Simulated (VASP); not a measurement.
# LiBr (P6_3mc) in VASP: a series of runs

Runs on LiBr. Level: PBEsol. Tasks: single point.

Everything below comes from runs of VASP 6.6.1. Logs are shortened: lines on timing, memory, paths and dates and some standing lists are left out, and cuts for length are marked.

## 1. Starting point

The structure is hexagonal, space group P6_3mc (No. 186). Conventional cell: a = 3.896 Å, b = 3.896 Å, c = 7.558 Å, α = 90.00°, β = 90.00°, γ = 120.00°. Around Li (site symmetry 3m) lie 3 Br at 2.43 Å. Around Br (site symmetry 3m) lie 3 Li at 2.43 Å.

The cell comes from a database or a generator and needn't be the stable form of this composition.

## 2. Single point, PBEsol

Input file INCAR:

```
SYSTEM = LiBr
ALGO     = Fast           ! electronic algorithm
EDIFF    = 1E-7           ! SCF threshold, eV
ENCUT    = 520            ! plane-wave cutoff, eV
GGA      = PS             ! functional
ISIF     = 2              ! what is computed and relaxed
ISMEAR   = 0              ! smearing method
LASPH    = .TRUE.         ! aspherical terms in the spheres
LCHARG   = .TRUE.         ! write CHGCAR
LELF     = .TRUE.         ! ELF
LREAL    = .FALSE.        ! projectors in reciprocal space
LVHAR    = .TRUE.       
LWAVE    = .FALSE.        ! write WAVECAR
NBANDS   = 18             ! bands
NELM     = 100            ! most SCF steps
PREC     = Accurate       ! precision mode
SIGMA    = 0.05           ! smearing width, eV
```

Input file KPOINTS:

```
k-points
0
G
  9 9 4
  0 0 0
```

Input file POSCAR:

```
LiBr
1.0
    3.8957677456      0.0000000000      0.0000000000
   -1.9478838728      3.3738338349      0.0000000000
    0.0000000000      0.0000000000      7.5583541327
Li Br
2 2
Direct
    0.6666666667      0.3333333333      0.8768752400
    0.3333333333      0.6666666667      0.3768752400
    0.6666666667      0.3333333333      0.4981227600
    0.3333333333      0.6666666667      0.9981227600
```

Potentials or basis: VASP PAW PBE potentials, release 64 (Li_sv, Br).

Run with:

```console
$ cat potpaw_PBE.64/Li_sv/POTCAR potpaw_PBE.64/Br/POTCAR > POTCAR
$ mpirun -np 1 vasp_std > vasp.out
```

OUTCAR:

```text
SYSTEM = LiBr
   EDIFF = 1E-7
   ENCUT = 520
   GGA = PS
   ISIF = 2
   ISMEAR = 0
   LASPH = .TRUE.
   LREAL = .FALSE.
   NELM = 100
   PREC = Accurate

 ion  position               nearest neighbor table
   1  0.667  0.333  0.877-   4 2.43   4 2.43   4 2.43
   2  0.333  0.667  0.377-   3 2.43   3 2.43   3 2.43
   3  0.667  0.333  0.498-   2 2.43   2 2.43   2 2.43
   4  0.333  0.667  0.998-   1 2.43   1 2.43   1 2.43

  LATTYP: Found a hexagonal cell.
 ALAT       =     3.8957677456
 C/A-ratio  =     1.9401449538

  Lattice vectors:

 A1 = (   3.8957677456,   0.0000000000,   0.0000000000)
 A2 = (  -1.9478838728,   3.3738338349,   0.0000000000)
 A3 = (   0.0000000000,   0.0000000000,   7.5583541327)

Analysis of symmetry for initial positions (statically):
=====================================================================
 Subroutine PRICEL returns:
 Original cell was already a primitive cell.

 Routine SETGRP: Setting up the symmetry group for a
 hexagonal supercell.

 Subroutine GETGRP returns: Found 12 space group operations
 (whereof  6 operations were pure point group operations)
 out of a pool of 24 trial point group operations.

The static configuration has the point symmetry C_3v.
 The point group associated with its full space group is C_6v.

Analysis of symmetry for dynamics (positions and initial velocities):
=====================================================================
 Subroutine PRICEL returns:
 Original cell was already a primitive cell.

 Routine SETGRP: Setting up the symmetry group for a
 hexagonal supercell.

 Subroutine GETGRP returns: Found 12 space group operations
 (whereof  6 operations were pure point group operations)
 out of a pool of 24 trial point group operations.

The dynamic configuration has the point symmetry C_3v.
 The point group associated with its full space group is C_6v.

 Subroutine INISYM returns: Found 12 space group operations
 (whereof  6 operations are pure point group operations),
 and found     1 'primitive' translations

----------------------------------------------------------------------------------------

                                     Primitive cell

  volume of cell :      99.3445

  direct lattice vectors                    reciprocal lattice vectors
     3.895767746  0.000000000  0.000000000     0.256688813  0.148199356  0.000000000
    -1.947883873  3.373833835  0.000000000     0.000000000  0.296398711  0.000000000
     0.000000000  0.000000000  7.558354133     0.000000000  0.000000000  0.132303936

  length of vectors
     3.895767746  3.895767746  7.558354133     0.296398711  0.296398711  0.132303936

  position of ions in fractional coordinates (direct lattice)
     0.666666667  0.333333333  0.876875240
     0.333333333  0.666666667  0.376875240
     0.666666667  0.333333333  0.498122760
     0.333333333  0.666666667  0.998122760

  ion indices of the primitive-cell ions
   primitive index   ion index
                 1           1
                 2           2
                 3           3
                 4           4

----------------------------------------------------------------------------------------

 KPOINTS: k-points

Automatic generation of k-mesh.
 Grid dimensions read from file:
 generate k-points for:    9    9    4

 Generating k-lattice:

  Cartesian coordinates                     Fractional coordinates (reciprocal lattice)
     0.028520979  0.016466595  0.000000000     0.111111111 -0.000000000  0.000000000
     0.000000000  0.032933190  0.000000000     0.000000000  0.111111111  0.000000000
     0.000000000  0.000000000  0.033075984     0.000000000  0.000000000  0.250000000

  Length of vectors
     0.032933190  0.032933190  0.033075984

  Shift w.r.t. Gamma in fractional coordinates (k-lattice)
     0.000000000  0.000000000  0.000000000

 Subroutine IBZKPT returns following result:
 ===========================================

 Found     36 irreducible k-points:

 Following reciprocal coordinates:
            Coordinates               Weight
  0.000000  0.000000  0.000000      1.000000
  0.111111  0.000000  0.000000      6.000000
  0.222222  0.000000  0.000000      6.000000
  0.333333  0.000000  0.000000      6.000000
  0.444444  0.000000  0.000000      6.000000
  0.111111  0.111111  0.000000      6.000000
[... 16 lines left out ...]
  0.333333  0.222222  0.250000     24.000000
  0.333333  0.333333  0.250000      4.000000
 [... further k-points ...]
   k-points           NKPTS =     36   k-points in BZ     NKDIM =     36   number of bands    NBANDS=     18
   number of dos      NEDOS =    301   number of ions     NIONS =      4
   total plane-waves  NPLWV =  50400
   dimension x,y,z NGX =    30 NGY =   30 NGZ =   56
   dimension x,y,z NGXF=    60 NGYF=   60 NGZF=  112
   ions per type =               2   2
   NGX,Y,Z   is equivalent  to a cutoff of  12.80, 12.80, 12.32 a.u.
   NGXF,Y,Z  is equivalent  to a cutoff of  25.60, 25.60, 24.63 a.u.
 SYSTEM =  LiBr
   PREC   = accura    normal or accurate (medium, high low for compatibility)
   ISTART =      0    job   : 0-new  1-cont  2-samecut
   ICHARG =      2    charge: 1-file 2-atom 10-const
   ISPIN  =      1    spin polarized calculation?
   LNONCOLLINEAR =      F non collinear calculations
   LSORBIT =      F    spin-orbit coupling
   LASPH  =      T    aspherical Exc in radial PAW
   ENCUT  =  520.0 eV  38.22 Ry    6.18 a.u.   7.24  7.24 14.05*2*pi/ulx,y,z
   NELM   =    100;   NELMIN=  2; NELMDL= -5     # of ELM steps
   EDIFF  = 0.1E-06   stopping-criterion for ELM
   LREAL  =      F    real-space projection
   EDIFFG = 0.1E-05   stopping-criterion for IOM
   NSW    =      0    number of steps for IOM
   IBRION =     -1    ionic relax: 0-MD 1-quasi-New 2-CG
   NFREE  =      0    steps in history (QN), initial steepest desc. (CG)
   ISIF   =      2    stress and relaxation
   ISYM   =      2    0-nonsym 1-usesym 2-fastsym
   POTIM  = 0.5000    time-step for ionic-motion
   TEBEG  =    0.0;   TEEND  =   0.0 temperature during run
   PSTRESS=    0.0 pullay stress
   NELECT =      20.0000    total number of electrons
   NUPDOWN=      -1.0000    fix difference up-down
   EMIN   =  10.00;   EMAX   =-10.00  energy-range for DOS
   EFERMI =   0.00;   METHOD = LEGACY
   ISMEAR =     0;   SIGMA  =   0.05  broadening in eV -4-tet -1-fermi 0-gaus
   EFERMI_NEDOS =   21; number of points for ismear=-14 and -15
   IALGO  =     68    algorithm
   IMIX   =      4    mixing-type and parameters
     AMIX     =   0.40;   BMIX     =  1.00
     AMIX_MAG =   1.60;   BMIX_MAG =  1.00
  volume/ion in A,a.u.               =      24.84       167.60
  Fermi-wavevector in a.u.,A,eV,Ry     =   0.959482  1.813158 12.525601  0.920606
  Thomas-Fermi vector in A             =   2.088682
   LORBIT       =      0    0 simple, 1 ext, 2 COOP (PROOUT), +10 PAW based schemes
   GGA     = PS    functional components
   LHFCALC =     F    Hartree Fock is set to
   AEXX    =    0.0000 exact exchange contribution
   IVDW    =     0    specifies the selected vdW correction
   LEPSILON=     F    determine dielectric tensor
   LRPA    =     F    only Hartree local field effects (RPA)
 non-spin polarized calculation
 RMM-DIIS sequential band-by-band and
 Gauss-broadening in eV      SIGMA  =   0.05
  energy-cutoff  :      520.00
  volume of cell :       99.34
 maximum number of plane-waves:      2694
 NGX is ok and might be reduce to    30
   NGX = 15   NGY = 15   NGZ = 29

 number of electron      19.9999990 magnetization

 Free energy of the ion-electron system (eV)
  ---------------------------------------------------
  ext. energy  EPLUGINS =         0.00000000
  ---------------------------------------------------
  free energy    TOTEN  =       -13.60568352 eV

  energy without entropy =      -13.60568352  energy(sigma->0) =      -13.60568352

 E-fermi :  -0.8528     XC(G=0):  -7.6493

 val. band max:       -1.0652587069   @ k =   0.0000   0.0000   0.0000
 cond. band min:       3.3796327542   @ k =   0.0000   0.0000   0.0000
 fundamental gap:      4.4448914611
 Fermi energy:        -0.8528234446

 k-point     1 :       0.0000    0.0000    0.0000
  band No.  band energies     occupation
      1     -44.2512      2.00000
      2     -44.2510      2.00000
      3     -14.1646      2.00000
      4     -14.0271      2.00000
      5      -3.3307      2.00000
      6      -1.5987      2.00000
[... 10 lines left out ...]
     17       8.5741      0.00000
     18       8.5741      0.00000

 k-point     2 :       0.1111    0.0000    0.0000
  band No.  band energies     occupation
      1     -44.2510      2.00000
      2     -44.2508      2.00000
      3     -14.1306      2.00000
      4     -13.9997      2.00000
      5      -3.2548      2.00000
      6      -1.6039      2.00000
[... 10 lines left out ...]
     17       8.5787      0.00000
     18       8.8699      0.00000

 k-point     3 :       0.2222    0.0000    0.0000
  band No.  band energies     occupation
      1     -44.2507      2.00000
      2     -44.2505      2.00000
      3     -14.0411      2.00000
      4     -13.9297      2.00000
      5      -3.0465      2.00000
      6      -2.2442      2.00000
[... 10 lines left out ...]
     17       8.6802      0.00000
     18       9.1383      0.00000

 k-point     4 :       0.3333    0.0000    0.0000
  band No.  band energies     occupation
      1     -44.2504      2.00000
      2     -44.2501      2.00000
      3     -13.9312      2.00000
      4     -13.8505      2.00000
      5      -3.0114      2.00000
      6      -2.7357      2.00000
[... 10 lines left out ...]
     17       9.2298      0.00000
     18       9.9670      0.00000

 k-point     5 :       0.4444    0.0000    0.0000
  band No.  band energies     occupation
      1     -44.2501      2.00000
      2     -44.2500      2.00000
      3     -13.8508      2.00000
      4     -13.8026      2.00000
      5      -3.3766      2.00000
      6      -3.1027      2.00000
[... 10 lines left out ...]
     17       8.5047      0.00000
     18      11.1569      0.00000

 k-point     6 :       0.1111    0.1111    0.0000
  band No.  band energies     occupation
      1     -44.2508      2.00000
      2     -44.2506      2.00000
      3     -14.0688      2.00000
      4     -13.9509      2.00000
      5      -3.1111      2.00000
      6      -1.9588      2.00000
[... 307 lines left out ...]
 k-point    21 :       0.4444    0.1111    0.2500
  band No.  band energies     occupation
      1     -44.2500      2.00000
      2     -44.2499      2.00000
      3     -13.8226      2.00000
      4     -13.7965      2.00000
      5      -3.3591      2.00000
      6      -3.1661      2.00000
[... 10 lines left out ...]
     17       9.1132      0.00000
     18      10.0010      0.00000

 k-point    22 :       0.2222    0.2222    0.2500
  band No.  band energies     occupation
      1     -44.2501      2.00000
      2     -44.2500      2.00000
      3     -13.8707      2.00000
      4     -13.8258      2.00000
      5      -2.9743      2.00000
      6      -2.9174      2.00000
[... 10 lines left out ...]
     17       8.9814      0.00000
     18       9.6476      0.00000

 k-point    23 :       0.3333    0.2222    0.2500
  band No.  band energies     occupation
      1     -44.2499      2.00000
      2     -44.2499      2.00000
      3     -13.8093      2.00000
      4     -13.7875      2.00000
      5      -3.1706      2.00000
      6      -2.9908      2.00000
[... 10 lines left out ...]
     17       9.2698      0.00000
     18       9.7586      0.00000

 k-point    24 :       0.3333    0.3333    0.2500
  band No.  band energies     occupation
      1     -44.2498      2.00000
      2     -44.2498      2.00000
      3     -13.7809      2.00000
      4     -13.7809      2.00000
      5      -3.0494      2.00000
      6      -2.7360      2.00000
[... 10 lines left out ...]
     17      10.0132      0.00000
     18      10.1940      0.00000

 [... further k-points ...]

------------------------ aborting loop because EDIFF is reached ----------------------------------------

  FORCE on cell =-STRESS in cart. coord.  units (eV):
  Direction    XX          YY          ZZ          XY          YZ          ZX
  --------------------------------------------------------------------------------------
  -------------------------------------------------------------------------------------
  Total        1.4635921      1.4635921     -1.5880283      0.0000000     -0.0000000      0.0000000
  in kB       23.6040574     23.6040574    -25.6108990      0.0000000     -0.0000000      0.0000000
  external PRESSURE =       7.1990719 kB  Pullay stress =       0.0000000 kB

 VOLUME and BASIS-vectors are now :
 -----------------------------------------------------------------------------
  energy-cutoff  :      520.00
  volume of cell :       99.34
      direct lattice vectors                 reciprocal lattice vectors
     3.895767746  0.000000000  0.000000000     0.256688813  0.148199356  0.000000000
    -1.947883873  3.373833835  0.000000000     0.000000000  0.296398711  0.000000000
     0.000000000  0.000000000  7.558354133     0.000000000  0.000000000  0.132303936

 POSITION                                       TOTAL-FORCE (eV/Angst)
 -----------------------------------------------------------------------------------
      1.94788      1.12461      6.62773        -0.000000     -0.000000     -0.261335
     -0.00000      2.24922      2.84856         0.000000      0.000000     -0.261335
      1.94788      1.12461      3.76499        -0.000000      0.000000      0.261335
     -0.00000      2.24922      7.54417         0.000000     -0.000000      0.261335
 -----------------------------------------------------------------------------------
    total drift:                                0.000001      0.000001     -0.001200

  FREE ENERGIE OF THE ION-ELECTRON SYSTEM (eV)
  ---------------------------------------------------
  free  energy   TOTEN  =       -13.6056835213 eV

  energy  without entropy=      -13.6056835213  energy(sigma->0) =      -13.60568352
```

It took 1.9 min on 1 thread of Intel Xeon Platinum 8488C (Sapphire Rapids), shared host; peak memory 0.24 GiB.

What came out:

* Free energy: -13.6057 eV
* Largest force: 0.261 eV/Å
* Band gap on the k mesh: 4.44 eV, direct

Forces in eV/Å, atoms in the order of the input:
```
Li   0.000  0.000 -0.261
Li   0.000  0.000 -0.261
Br   0.000  0.000  0.261
Br   0.000  0.000  0.261
```

Levels at points of the mesh, in eV from the valence-band top:
| k point | band 8 | band 9 | band 10 | band 11 | band 12 | band 13 |
| --- | --- | --- | --- | --- | --- | --- |
| (0.00, 0.00, 0.00) | -0.15 | 0.00 | 0.00 | 4.44 | 6.96 | 7.81 |
| (0.00, 0.00, 0.50) | -0.08 | -0.08 | -0.08 | 5.99 | 5.99 | 8.01 |

Caveat: the cutoff is under 1.25 times the usual one of these potentials, so pressure, stress and relaxed cells hold a basis-set (Pulay) error; the PAW data sets were made with another functional, which shifts forces and pressure a little; an odd mesh through Γ misses points on the zone boundary, where band edges often lie.

(Part 1 of 2 ends here.)
